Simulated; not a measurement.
**KBr with sulfur replacing Br, one structure, two calculations**

Cell: a supercell of KBr (rock salt type, Fm-3m) built from an entry of the Crystallography Open Database (COD), with the ions relaxed around the defect (PBE).

```cif
data_K27SBr26
_symmetry_space_group_name_H-M 'Fm-3m'
_symmetry_Int_Tables_number 225
_cell_length_a 19.8000
_cell_length_b 19.8000
_cell_length_c 19.8000
_cell_angle_alpha 90.000
_cell_angle_beta 90.000
_cell_angle_gamma 90.000
loop_
_atom_site_label
_atom_site_type_symbol
_atom_site_symmetry_multiplicity
_atom_site_Wyckoff_symbol
_atom_site_fract_x
_atom_site_fract_y
_atom_site_fract_z
K1 K 32 f 0.3342 0.8342 0.8342
K2 K 24 e 0.5000 0.0000 0.8457
K6 K 48 h 0.8336 0.1664 0.0000
K27 K 4 a 0.0000 0.5000 0.5000
S S 4 b 0.5000 0.0000 0.0000
Br29 Br 48 i 0.6687 0.1687 0.0000
Br32 Br 32 f 0.8331 0.1669 0.1669
Br42 Br 24 e 0.0000 0.5000 0.3316
```

One atom of each set is listed; the run and its k-mesh use a cell of 54 atoms with edges of 14.00, 14.00, 14.00 Å.

First run. All values are calculated (DFT, PBE, plane waves and PAW, scalar-relativistic, 420 eV cutoff, Γ-centred 2×2×2 k-points, Fermi–Dirac smearing 0.01 eV, cell charge -1), not measured.

```csv
site,V_zz (10²¹ V/m²),η
K1,0.079,0.00
K2,-1.73,0.00
K6,0.23,0.17
S,0.00,–
Br29,0.86,0.31
Br32,0.25,0.00
Br42,-0.070,0.00
```

Second run. The same atoms and settings, except that the functional is r2SCAN and the cutoff is 500 eV.

(1) Given the first result, estimate the second.

Answers

(1) 

| site | V_zz | η | change of V_zz |
| --- | --- | --- | --- |
| K1 | 0.082 | 0.00 | 0.00 |
| K2 | -1.82 | 0.00 | -0.09 |
| K6 | 0.24 | 0.17 | +0.01 |
| S | 0.00 | – | 0.00 |
| Br29 | 0.81 | 0.55 | -0.05 |
| Br32 | 0.27 | 0.00 | +0.02 |
| Br42 | 0.11 | 0.00 | +0.18 |

The largest change of V_zz is on Br42, from -0.070 to 0.11. In per cent, |V_zz| changes by +5 on K, -5 on Br (all sites that start above 0.5). Where |V_zz| stays above 0.1, η moves most on Br29, from 0.31 to 0.55. V_zz changes sign on Br42 (same axis). Other sites without a gradient aren't listed.

The defect repeats with the cell of 54 atoms, so it feels its images: sites between two images don't show the values beside a lone defect, and zeros or small values of η there can come from the images' arrangement. The relaxation keeps the site symmetry m-3m of the start, so the impurity can't leave its site; a start off the site could end lower. A uniform background compensates the cell's charge.

Of two timed runs behind this (inputs of 54 atoms), the shorter took 69 s of wall time and the longer 2.1 min, on 4 threads of Arm Neoverse V1 or Intel Xeon 6975P-C (Granite Rapids). Launch command: `dft run input.yaml --threads 4 --pin off --max-ram 8192MiB --backend cpu --events-out ev --progress --plain --runs-dir out`. The hosts were shared, so the times are rough. The program was a development build.
